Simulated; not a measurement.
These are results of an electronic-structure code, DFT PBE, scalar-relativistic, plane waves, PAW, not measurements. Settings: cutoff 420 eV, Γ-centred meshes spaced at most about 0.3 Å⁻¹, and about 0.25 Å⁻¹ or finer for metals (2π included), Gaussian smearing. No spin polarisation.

Temperature and zero-point effects are left out.

Question: Order these relaxed structures of CdSe2 by energy, lowest first, with the energy over the lowest of them.
A. Space group P4/mmm (No. 123), tetragonal, a = 3.721 Å, c = 5.450 Å. Cd is surrounded by 8 Se at 3.01 Å and 4 Cd at 3.72 Å; Se is surrounded by 1 Se at 2.52 Å, 1 Se at 2.93 Å and 4 Cd at 3.01 Å.
B. Space group Pa-3 (No. 205), cubic, a = 6.742 Å. Cd has 6 Se at 2.85 Å; Se has 1 Se at 2.40 Å and 3 Cd at 2.85 Å.
C. Space group I4_1/amd (No. 141), tetragonal, a = 3.824 Å, c = 20.144 Å. Around Cd lie 8 Se at 3.00 Å; Se is surrounded by 1 Se at 2.61 Å, 4 Cd at 3.00 Å and 2 Se at 3.09 Å.

Answer: B (0 meV/atom), A (295 meV/atom), C (358 meV/atom). Forms: B pyrite type, Pa-3; A P4/mmm; C I4_1/amd. Counting Se atoms around Cd (those within 1.25 times the shortest such distance or 1.15 times the sum of covalent radii, 1.27 where that leaves under three): B has Cd 6; A has Cd 8; C has Cd 8. B holds Se–Se pairs (shortest 2.40 Å); A holds Se–Se pairs (shortest 2.52 Å); C holds Se–Se pairs (shortest 2.61 Å). Origin: A and C, invented; B, reached from a Materials Project cell. Shaken at random and relaxed again, B came back.

Weakly bound directions are ill-defined at this level, which has no dispersion term (I4_1/amd), and this can change margins and order among such cells. Cells without such a test can be saddle points. Some candidate types were left out of the draw beforehand, so a known form may be missing.
